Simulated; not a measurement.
Si₃N₄: field gradients at two levels of theory

Cell: a structure deposited in the COD whose atoms were relaxed with PBE, the cell held.

Space group P31c (No. 159); a = 7.7660, c = 5.6297 Å, γ = 120.00°.

```csv
site,Wyckoff,site symmetry,x,y,z
Si1,6c,1,0.0824,0.5118,0.6789
Si7,6c,1,0.2536,0.1677,0.4719
N13,2a,3..,0.0000,0.0000,0.4731
N15,2b,3..,0.3333,0.6667,0.6208
N17,6c,1,0.6559,0.6101,0.4519
N23,6c,1,0.3162,0.3187,0.7188
```

One atom of each set is listed.

First run. Level of theory: DFT, PBE, plane waves and PAW, scalar-relativistic, 420 eV cutoff, Γ-centred 4×4×5 k-points, Fermi–Dirac smearing 0.02 eV.

```csv
site,V_zz (10²¹ V/m²),η
Si1,1.54,1.00
Si7,0.86,0.73
N13,-5.53,0.00
N15,-3.83,0.00
N17,-4.58,0.12
N23,-4.41,0.11
```

Second run. The same atoms and settings, except that the gradients are read without the response of the frozen cores to their surroundings (frozen_core: stored), which the first run includes.

(1) Given the first result, estimate the second.

Answers

(1) 

```
site   V_zz     η  change of V_zz
 Si1  -1.37  0.95               –
 Si7   0.80  0.73           -0.06
 N13  -5.75  0.00           -0.22
 N15  -3.99  0.00           -0.16
 N17  -4.77  0.13           -0.19
 N23  -4.59  0.11           -0.18
```

The largest change of V_zz along a kept axis is on N13, from -5.53 to -5.75. In per cent, |V_zz| changes by -7 on Si, +4 on N (all sites that start above 0.5, bar those whose gradient vanishes or changes sign or whose main axis turns by over 40°). On Si1 the largest principal value lies along another axis in the second run, so the two V_zz can't be compared directly.

Timing: of two timed runs behind this (inputs of 28 atoms), the shorter needed 67 s of wall time and the longer 3.2 min, on one thread of Arm Neoverse V1. Launch command: `dft run input.yaml --threads 1 --pin off --max-ram 2560MiB --backend cpu --events-out ev --progress --plain --runs-dir out`. The hosts were shared with other jobs. The program was a development build.
